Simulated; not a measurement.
TaRu: do energies and stresses tell the same story?

Method: DFT PBEsol, scalar-relativistic, plane waves, PAW.

Settings: cutoff 420 eV, Γ-centred mesh 14×14×12 on the computed 2-atom cell, Gaussian smearing of 0.10 eV; no spin polarisation.

Relaxed cell: P4/mmm, a = 3.023 Å, b = 3.023 Å, c = 3.387 Å, α = 90.00°, β = 90.00°, γ = 90.00°, 2 atoms in the primitive cell. Whether it is the stable form of this composition wasn't checked.

Energies at zero smearing and pressures from the stress tensor, at volumes with shape and atoms relaxed:
```
V (Å³/atom) E − E(first) (meV/atom) P (GPa)
     14.553                     0.00    19.40
     15.017                   -40.57     8.93
     15.482                   -53.03     0.01
     15.946                   -41.61    -7.58
     16.411                    -9.85   -14.06
```

Q: Check P = −dE/dV between neighbouring volumes, and get the bulk modulus from the pressures alone.

A: With 1 eV/Å³ = 160.2 GPa:
```csv
middle V (Å³/atom),−ΔE/ΔV (GPa),mean P (GPa)
14.785,13.995,14.167
15.250,4.298,4.472
15.714,-3.940,-3.785
16.179,-10.955,-10.820
```

The two differ by 0.17 GPa at most. The mean of two end pressures misses the average over a step by about ΔV² P″/12, up to 0.14 GPa here; with that taken off 0.05 GPa remains. The stress is the derivative of the free energy, not of the energy at zero smearing, and with free energies 0.00 GPa remains. Around V = 15.482 Å³/atom, the two neighbours give B = −V ΔP/ΔV = 15.482 × 16.51 / 0.929 = 275.2 GPa, against B0 = 274.3 GPa from the Birch–Murnaghan fit of the energies.

Spin–orbit coupling is left out, which can shift energies with elements as heavy as these.

Wall-clock times with 2 atoms in the input, where recorded: PBEsol fixed-volume relaxation (7 runs), 15 to 33 s each; PBEsol single point, 42 s; PBEsol cell relaxation, 78 s. They ran on one thread of various Arm Neoverse and Intel Xeon processors. Launch command of the longest: `dft run input.yaml --threads 1 --pin off --max-ram 1331MiB --backend cpu --events-out ev --progress --plain --runs-dir out`. The times give a sense of scale, and aren't a controlled comparison. The hosts were shared, and the program was a development build.
